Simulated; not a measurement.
Which way does TlBr + CsCl ⇌ TlCl + CsBr run?

Plane-wave DFT with scalar-relativistic PAW potentials, cutoff 420 eV, Γ-centred meshes chosen by cell and gap, Gaussian smearing with energies taken to zero width. Every cell was relaxed (cell and atoms) in a run of its own, within the symmetry of its start. Functional: PBEsol.

Total energies hold large constants for each element; a whole number of eV per atom of each element is taken off below, which cancels in a balanced reaction.

```csv
compound,lowest structure computed,structures tried,V (Å³/atom),gap on mesh (eV),"E (eV per formula unit, common shift removed)"
TlBr,Cmcm,3,32.08,2.06,-1.7076
CsCl,Fm-3m,2,41.03,4.89,-3.5473
TlCl,Cmcm,3,29.11,2.38,-1.3368
CsBr,Fm-3m,2,46.41,4.34,-3.8404
```

Work out the reaction energy at 0 K.

ΔE = E(TlCl) + E(CsBr) − E(TlBr) − E(CsCl) = 0.078 eV, or 7.5 kJ per mole of reaction (19.4 meV/atom). The left side is lower: Tl takes Br and Cs takes Cl. Pauling's electronegativities (Cs 0.79, Tl 1.62; Br 2.96, Cl 3.16) would pair Cs with Cl, the most ionic bond; the result follows that. All four are computed as solids; where they are solids at ordinary conditions entropy changes little. A lower structure that wasn't tried would shift the value, and mixed crystals may lie lower than either side. This functional puts TlBr lowest in Cmcm, which isn't its usual phase at room temperature. This functional puts CsCl lowest in Fm-3m, which isn't its usual phase at room temperature. This functional puts TlCl lowest in Cmcm, which isn't its usual phase at room temperature. This functional puts CsBr lowest in Fm-3m, which isn't its usual phase at room temperature.

Spin-orbit coupling is left out, which matters for the bands of heavy elements. For Tl, Pb and Bi spin-orbit coupling shifts energies too.

Run times: 4 timed runs behind this (PBEsol cell relaxation; inputs of 2 to 6 atoms) needed 3.9 s to 1.7 min of wall time each, on 1 to 4 threads of Intel Xeon 6975P-C (Granite Rapids), where recorded. Some hosts were shared with other jobs. The program was a development build.
